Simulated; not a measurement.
## CdBr2: frozen normal mode

These are results of an electronic-structure code, DFT PBEsol, scalar-relativistic, plane waves, PAW, not measurements. Settings: plane waves to 420 eV, k-mesh 6×6×6 (Γ-centred), Gaussian smearing 0.05 eV. No spin polarisation. Energies are free energies at this smearing, counted from the undisturbed cell; pressure is positive in compression.

The undisturbed cell (relaxed at this level; it needn't be the usual structure):

```
Cd Br
1.0
     1.98478    1.14591   13.10684
    -1.98478    1.14591   13.10684
     0.00000   -2.29182   13.10684
Cd Br
2 4
Direct
  0.00000 0.00000 0.00000
  0.50000 0.50000 0.50000
  0.20617 0.20617 0.20617
  0.79383 0.79383 0.79383
  0.62716 0.62716 0.62716
  0.37284 0.37284 0.37284
```

The cell holds layers and no dispersion correction was added, so their binding is poorly described.

A zone-centre mode of this cell is frozen in: each atom moves by x times its row below, so x is the largest displacement.
```
atom ux uy uz
 Cd1   0.707   0.707  0.000
 Cd2  -0.704  -0.704  0.000
 Br3  -0.695  -0.695  0.000
 Br4  -0.695  -0.695  0.000
 Br5   0.693   0.693  0.000
 Br6   0.693   0.693  0.000
```

| x (Å) | ΔE (meV/cell) | force along the mode (eV/Å) | pressure (GPa) | gap on the mesh (eV) |
| --- | --- | --- | --- | --- |
| -0.4000 | 13.3 | 0.06 | 0.1 | 2.85 |
| -0.2000 | 3.5 | 0.03 | 0.0 | 2.86 |
| 0.0000 | 0.0 | 0.00 | 0.0 | 2.85 |
| 0.1000 | ? | ? | 0.0 | 2.85 |
| 0.3000 | 7.7 | -0.05 | 0.0 | 2.86 |
| 0.3500 | 10.4 | -0.06 | 0.1 | 2.85 |

By symmetry 0.4000 repeats -0.4000, -0.3000 repeats 0.3000, 0.2000 repeats -0.2000, -0.1000 repeats 0.1000 in energy; the slope of the energy along the path changes sign there.

**Question.** Give the withheld values.

**Answer.** ΔE (meV/cell) at x (Å) = 0.1000: 0.9; force along the mode (eV/Å) at x (Å) = 0.1000: -0.02.

Cost: 6 runs of about 4.4 core-minutes in all, on Arm Neoverse V2 (shared hosts).